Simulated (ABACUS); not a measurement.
# SiC (Moissanite 3C) (F-43m) in ABACUS: further runs

One crystal, SiC (Moissanite 3C), is run at these levels: HCTH407, PBE, RPBE; tasks: single point, relaxation of cell and atoms.

Everything below comes from runs of ABACUS 3.10.1. Logs are shortened: lines on timing, memory, paths and dates and some standing lists are left out, and cuts for length are marked.

**What was measured.**

From “Insight into the structural, elastic and electronic properties of a new orthorhombic 6O-SiC polytype”, 2020, pmc:7200658, for a bulk crystal of SiC: band gap 2.4 eV (indirect).

How close the calculation comes is told below.

## Step 1: Starting point

It takes space group F-43m (No. 216, cubic). The conventional cell has a = 4.358 Å, b = 4.358 Å, c = 4.358 Å, α = 90.00°, β = 90.00°, γ = 90.00°. Si (site symmetry -43m) is surrounded by 4 C at 1.89 Å. C (site symmetry -43m) has 4 Si at 1.89 Å as nearest neighbours.

## Step 2: Single point, HCTH407

The input, INPUT:

```
INPUT_PARAMETERS
suffix              SiC
calculation         scf
basis_type          pw
pseudo_dir          ./
latname             fcc
symmetry            1
dft_functional      GGA_XC_HCTH_407
ecutwfc             82
pseudo_rcut         10
nspin               1
nbands              14
ks_solver           dav
smearing_method     fd
smearing_sigma      0.00367493
scf_thr             1e-08
scf_nmax            100
mixing_type         broyden
mixing_beta         0.7
cal_force           1
cal_stress          1
out_chg             1
kpar                4
```

The input, STRU:

```
ATOMIC_SPECIES
Si 28.0850 Si.upf
C 12.0110 C.upf

LATTICE_CONSTANT
8.2354264511

ATOMIC_POSITIONS
Direct

Si
0.0
1
0.0000000000 0.0000000000 0.0000000000 1 1 1

C
0.0
1
0.2500000000 0.2500000000 0.2500000000 1 1 1
```

The input, KPT:

```
K_POINTS
0
Gamma
8 8 8 0 0 0
```

Potentials or basis: unnamed-code NC PBE, plane waves.

The run is started by

```bash
OMP_NUM_THREADS=1 mpirun -np 4 abacus > log
```

running log:

```text
[... set-up lines left out ...]
 PW ALGORITHM --------------- ION=   1  ELEC=   1--------------------------------

 Density error is 0.457038943558
                          Error Threshold = 0.01
----------------------------------------------------------
     Energy           Rydberg                 eV
----------------------------------------------------------
 E_KohnSham     -20.5499890165       -279.5969444623
 E_Harris       -19.4659764928       -264.8481974358
 E_Fermi        0.6757808843         9.1944706258
----------------------------------------------------------

 PW ALGORITHM --------------- ION=   1  ELEC=   2--------------------------------

 Density error is 0.083469191456
                          Error Threshold = 0.00571298679448
----------------------------------------------------------
     Energy           Rydberg                 eV
----------------------------------------------------------
 E_KohnSham     -20.6694614235       -281.2224499503
 E_Harris       -21.1779998415       -288.1414700882
 E_Fermi        0.7571049348         10.3009410973
----------------------------------------------------------

 PW ALGORITHM --------------- ION=   1  ELEC=   3--------------------------------

 Density error is 0.0021674259023
                          Error Threshold = 0.0010433648932
----------------------------------------------------------
     Energy           Rydberg                 eV
----------------------------------------------------------
 E_KohnSham     -20.6849499577       -281.4331822696
 E_Harris       -20.6490172128       -280.9442921943
 E_Fermi        0.7320275815         9.9597462015
----------------------------------------------------------

 PW ALGORITHM --------------- ION=   1  ELEC=   4--------------------------------

 Density error is 0.000115161829894
                          Error Threshold = 2.70928237788e-05
----------------------------------------------------------
     Energy           Rydberg                 eV
----------------------------------------------------------
 E_KohnSham     -20.6852296826       -281.4369881220
 E_Harris       -20.6699808023       -281.2295164617
 E_Fermi        0.7402649495         10.0718213429
----------------------------------------------------------

 PW ALGORITHM --------------- ION=   1  ELEC=   5--------------------------------

 Density error is 3.19795755146e-06
                          Error Threshold = 1.43952287367e-06
----------------------------------------------------------
     Energy           Rydberg                 eV
----------------------------------------------------------
 E_KohnSham     -20.6852668526       -281.4374938456
 E_Harris       -20.6866089447       -281.4557539452
 E_Fermi        0.7412373558         10.0850516087
----------------------------------------------------------

 PW ALGORITHM --------------- ION=   1  ELEC=   6--------------------------------

 Density error is 2.17429034449e-08
                          Error Threshold = 3.99744693932e-08
----------------------------------------------------------
     Energy           Rydberg                 eV
----------------------------------------------------------
 E_KohnSham     -20.6852720335       -281.4375643358
 E_Harris       -20.6852324883       -281.4370262954
 E_Fermi        0.7412359368         10.0850323033
----------------------------------------------------------

 PW ALGORITHM --------------- ION=   1  ELEC=   7--------------------------------

 Density error is 2.72515349189e-09
                          Error Threshold = 2.71786293061e-10
----------------------------------------------------------
     Energy           Rydberg                 eV
----------------------------------------------------------
 E_KohnSham     -20.6852724102       -281.4375694615
 E_KS(sigma->0) -20.6852724102       -281.4375694611
 E_Harris       -20.6852338372       -281.4370446490
 E_band         1.9797171783         26.9354340530
 E_one_elec     5.5654580220         75.7219410792
 E_Hartree      2.4132006336         32.8332790338
 E_xc           -7.7327092965        -105.2089074100
 E_Ewald        -20.9312217693       -284.7838821638
 E_entropy(-TS) -0.0000000001        -0.0000000007
 E_descf        0.0000000000         0.0000000000
 E_exx          0.0000000000         0.0000000000
 E_Fermi        0.7413978118         10.0872347254
----------------------------------------------------------

 charge density convergence is achieved
 final etot is -281.43756946 eV
 EFERMI = 10.087234725 eV

 STATE ENERGY(eV) AND OCCUPATIONS    NSPIN == 1
 1/8 kpoint (Cartesian) = 0.0000 0.0000 0.0000 (1807 pws)
       1       -6.10089     0.00390625
       2        9.21419     0.00390625
       3        9.21419     0.00390625
       4        9.21419     0.00390625
       5        15.7019    6.66005e-52
       6        16.5327    4.04403e-59
       7        16.5327    4.04403e-59
       8        16.5327    4.04403e-59
       9        23.7112        0.00000
      10        23.7112        0.00000
      11        26.2387        0.00000
      12        26.8897        0.00000
      13        26.8897        0.00000
      14        26.8897        0.00000

 2/8 kpoint (Cartesian) = -0.12500 0.12500 0.12500 (1768 pws)
       1       -5.79919      0.0312500
       2        7.75812      0.0312500
       3        9.01233      0.0312500
       4        9.01233      0.0312500
       5        15.8635    2.10362e-52
       6        16.8846    2.83973e-61
       7        16.8846    2.83973e-61
       8        17.1605    1.14004e-63
       9        22.6281        0.00000
      10        22.6281        0.00000
      11        25.8320        0.00000
      12        27.7284        0.00000
      13        28.9321        0.00000
      14        28.9321        0.00000

 3/8 kpoint (Cartesian) = -0.25000 0.25000 0.25000 (1760 pws)
       1       -4.91836      0.0312500
       2        4.98601      0.0312500
       3        8.60438      0.0312500
       4        8.60438      0.0312500
       5        15.3559    5.39076e-48
       6        17.1720    9.07079e-64
       7        17.1720    9.07079e-64
       8        18.7864    8.61066e-78
       9        22.4766        0.00000
      10        22.4766        0.00000
      11        24.9197        0.00000
      12        30.5890        0.00000
      13        31.9880        0.00000
      14        31.9880        0.00000

 4/8 kpoint (Cartesian) = -0.37500 0.37500 0.37500 (1745 pws)
       1       -3.58699      0.0312500
       2        2.28529      0.0312500
       3        8.27348      0.0312500
       4        8.27348      0.0312500
       5        14.9408    2.17443e-44
       6        16.8004    1.53197e-60
       7        16.8004    1.53197e-60
       8        19.5892    9.15950e-85
       9        24.4215        0.00000
      10        24.4215        0.00000
      11        25.2507        0.00000
      12        31.8310        0.00000
      13        31.8310        0.00000
      14        32.3042        0.00000

 5/8 kpoint (Cartesian) = -0.50000 0.50000 0.50000 (1772 pws)
       1       -2.60551      0.0156250
       2       0.819690      0.0156250
       3        8.15280      0.0156250
       4        8.15280      0.0156250
       5        14.7965    1.94843e-43
       6        16.5647    8.52896e-59
       7        16.5647    8.52896e-59
       8        19.6827    7.05702e-86
       9        25.8932        0.00000
      10        26.5128        0.00000
      11        26.5128        0.00000
      12        29.5976        0.00000
      13        29.5976        0.00000
      14        31.8748        0.00000

 6/8 kpoint (Cartesian) = 0.0000 0.0000 0.25000 (1768 pws)
       1       -5.69845      0.0234375
       2        8.11543      0.0234375
       3        8.52572      0.0234375
       4        8.52572      0.0234375
       5        15.5290    1.26852e-49
       6        16.5913    7.51695e-59
       7        17.5899    1.59346e-67
       8        17.5899    1.59346e-67
       9        20.9673        0.00000
      10        24.1661        0.00000
      11        27.6847        0.00000
      12        27.6847        0.00000
      13        27.7032        0.00000
      14        29.0686        0.00000

[... levels at 2 further k points ...]

------------------------------------------------------------------------------------------
 TOTAL-FORCE (eV/Angstrom)
------------------------------------------------------------------------------------------
                       Si1         0.0000000000         0.0000000000         0.0000000000
                        C1         0.0000000000         0.0000000000         0.0000000000
------------------------------------------------------------------------------------------

----------------------------------------------------------------
 TOTAL-STRESS (KBAR)
----------------------------------------------------------------
       -13.4179348758         0.0000000000         0.0000000000
         0.0000000000       -13.4179348758         0.0000000000
         0.0000000000         0.0000000000       -13.4179348758
----------------------------------------------------------------
 TOTAL-PRESSURE: -13.417935 KBAR

 --------------------------------------------
 !FINAL_ETOT_IS -281.4375694614515737 eV
 --------------------------------------------
```

It took 5.7 s on 4 MPI ranks of Intel Xeon Platinum 8259CL at 2.50GHz (Skylake/Cascade Lake), shared host; peak memory 0.28 GiB.

Results:

```yaml
Free_energy: -281.4376 eV
Pressure: -1.3 GPa
Band_gap_on_the_k_mesh: 1.74 eV, indirect (least direct gap 4.89 eV)
```

Levels at points of the mesh, in eV from the valence-band top:
| k point | band 1 | band 2 | band 3 | band 4 | band 5 | band 6 | band 7 | band 8 |
| --- | --- | --- | --- | --- | --- | --- | --- | --- |
| (0.00, 0.00, 0.00) | -15.32 | 0.00 | 0.00 | 0.00 | 6.49 | 7.32 | 7.32 | 7.32 |
| (0.50, 0.50, 0.50) | -11.82 | -8.39 | -1.06 | -1.06 | 5.58 | 7.35 | 7.35 | 10.47 |
| (0.50, 0.50, 0.00) | -10.37 | -7.75 | -3.16 | -3.16 | 1.74 | 4.56 | 14.11 | 14.11 |

Caveat: the potentials were made for another functional, which shifts forces and pressure.

[end of part 1 of 3]
